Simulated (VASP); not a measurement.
A run of VASP 6.6.1 is set up as follows.

INCAR

```
PREC     = Accurate       # precision mode
ENCUT    = 520            # plane-wave cutoff, eV
EDIFF    = 1E-7           # SCF threshold, eV
ISMEAR   = -1             # smearing method
SIGMA    = 0.05           # smearing width, eV
LREAL    = F              # projectors in reciprocal space
LASPH    = T              # aspherical terms in the spheres
NELM     = 100            # most SCF steps
ALGO     = Normal         # electronic algorithm
ISIF     = 2              # what is computed and relaxed
LWAVE    = F              # write WAVECAR
LCHARG   = T              # write CHGCAR
GGA      = PS             # functional
LVHAR    = T            
NBANDS   = 34             # bands
KPAR     = 2
```

File KPOINTS:

```
Automatic mesh
0
Gamma
  7 7 7
```

File POSCAR:

```
CuO
1.0
    4.1609370000      0.0000000000      0.0000000000
    0.0000000000      4.1609370000      0.0000000000
    0.0000000000      0.0000000000      3.8876430000
Cu O
3 3
Direct
    0.5046300000      0.0054650000      0.4890610000
   -0.0012760000      0.4995070000      0.4936580000
    0.0108300000     -0.0044230000      0.0000840000
    0.0034590000     -0.0051740000      0.5022680000
    0.5044770000     -0.0063950000     -0.0007210000
    0.0000170000      0.4958090000      0.0091190000
```

Potentials or basis: VASP PAW PBE potentials, release 64 (Cu, O).

Run with:

```bash
$ cat potpaw_PBE.64/Cu/POTCAR potpaw_PBE.64/O/POTCAR > POTCAR
$ mpirun -np 2 vasp_std > vasp.out
```

(1) Estimate the band gap on the k mesh.

(2) Estimate the largest force.

(3) Estimate the pressure.

Answers

(1) none (metal or under the smearing width).

(2) 0.749 eV/Å.

(3) -4.6 GPa.

Caveat: the PAW data sets were made with another functional, which shifts forces and pressure a little; an odd number of electrons without spin polarisation forces a metal; a magnetic or distorted state may lie lower; the run has no spin polarisation; semilocal functionals often make such compounds metallic where correlation or magnetic order opens a gap, which also shifts bond lengths.

Timing: the PBEsol single point behind this (6 atoms in its input) needed 3.1 min of wall time on 2 MPI ranks of Intel Xeon Platinum 8488C (Sapphire Rapids). The host was shared with other jobs.
